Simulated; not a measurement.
Runs of the program on Li. It takes space group Im-3m (No. 229, cubic). The conventional cell has a = 3.509 Å, b = 3.509 Å, c = 3.509 Å, α = 90.00°, β = 90.00°, γ = 90.00°. Around Li (site symmetry m-3m) lie 8 Li at 3.04 Å.

```csv
task,level,potentials or basis,spin,fixed moment (μB),cell,k mesh,cutoff (eV),smearing,sphere radius (all atoms),moments locked,basis error allowed,other keys,mesh quality,gap on the mesh (eV),pressure (GPa),moment (μB)
single point,PBE,"all-electron LAPW, scalar-relativistic",off,-,as given,6 × 6 × 6,57,fermi-dirac 0.04 eV,-,-,0.002 eV/atom,-,coarse,none,(a),-
elastic constants,PBE,"all-electron LAPW, scalar-relativistic","collinear, ferromagnetic start",-,as given,8 × 8 × 8,74,fermi-dirac 0.05 eV,-,-,0.001 eV/atom,-,coarse,none,-0.8,0.00
single point,PBE-LYP,all-electron PAW datasets made for the crystal,off,-,as given,11 × 11 × 11,110,fermi-dirac 0.05 eV,-,-,-,-,not flagged,none,-1.4,-
single point,PBE,"all-electron LAPW, scalar-relativistic",off,-,cell strained at random at fixed volume,11 × 11 × 11,68,fermi-dirac 0.05 eV,-,-,0.001 eV/atom,-,not flagged,none,-0.8,-
single point,LDA,"all-electron LAPW, scalar-relativistic","collinear, random start, moments held on the sites",-,as given,11 × 11 × 11,204,gaussian 0.025 eV,1.064 Å,"each atom's moment, at its start value",0.0005 eV/atom,hamiltonian.pseudopotentials.lapw.muffin_tin_radii = 1.064,not flagged,none,-,0.66
single point,PBE,"all-electron LAPW, scalar-relativistic",off,-,as given,11 × 11 × 11,67,fermi-dirac 0.05 eV,-,-,0.001 eV/atom,-,not flagged,none,-0.8,-
single point,PBE,"all-electron LAPW, scalar-relativistic",off,-,as given,7 × 7 × 7,52,fermi-dirac 0.02 eV,-,-,0.003 eV/atom,-,coarse,none,-0.8,-
elastic constants,PBE+D3(BJ),"all-electron LAPW, non-relativistic","collinear, random start",1.0,as given,8 × 8 × 8,260,fermi-dirac 0.1 eV,-,-,0.001 eV/atom,basis.ecutwfc = 260,not flagged,-,(b),-
projected density of states,r2SCAN,"all-electron LAPW, scalar-relativistic","collinear, ferromagnetic start",-,as given,11 × 11 × 11,77,gaussian 0.025 eV,-,-,0.0005 eV/atom,-,not flagged,-,-0.3,0.02
```

Fill in the values left out.

(a) -0.7; (b) 0.3.

Caveats: some runs use coarse meshes; the program listed the state as in doubt (some runs); the k mesh is thin for a metal, which can move the energy by tens of meV per atom (some runs); the elastic tensor has a negative eigenvalue, so either the cell is unstable as it stands or the mesh is too thin (some runs); the SCF stop doesn't bound the stress (some runs); each atom's moment is held at its typed value, so this isn't a free magnetic state (some runs); the total moment is fixed, so each spin has its own Fermi level (some runs); the starting moments weren't kept (some runs).

A gap of «none» marks a metal or a gap under the smearing width.

The runs don't all hold the same shells in valence.

Time and hardware: 9 timed runs behind this needed 0.27 to 22 s of wall time each (median 5.4 s), on one thread of Arm Neoverse V2 or Intel Xeon Platinum 8488C (Sapphire Rapids). Of these: PBE single point (4 runs), 0.27 to 5.8 s each; PBE elastic-constant run, 4.5 s; LDA single point, 6.2 s; PBE+D3(BJ) elastic-constant run, 22 s. Launch command: `dft run input.yaml --threads 1 --pin off --max-ram 2560MiB --backend cpu --events-out ev --progress --plain --runs-dir out`. The times give a sense of scale, and aren't a controlled comparison. The hosts were shared, so the times are rough. The program was a development build.
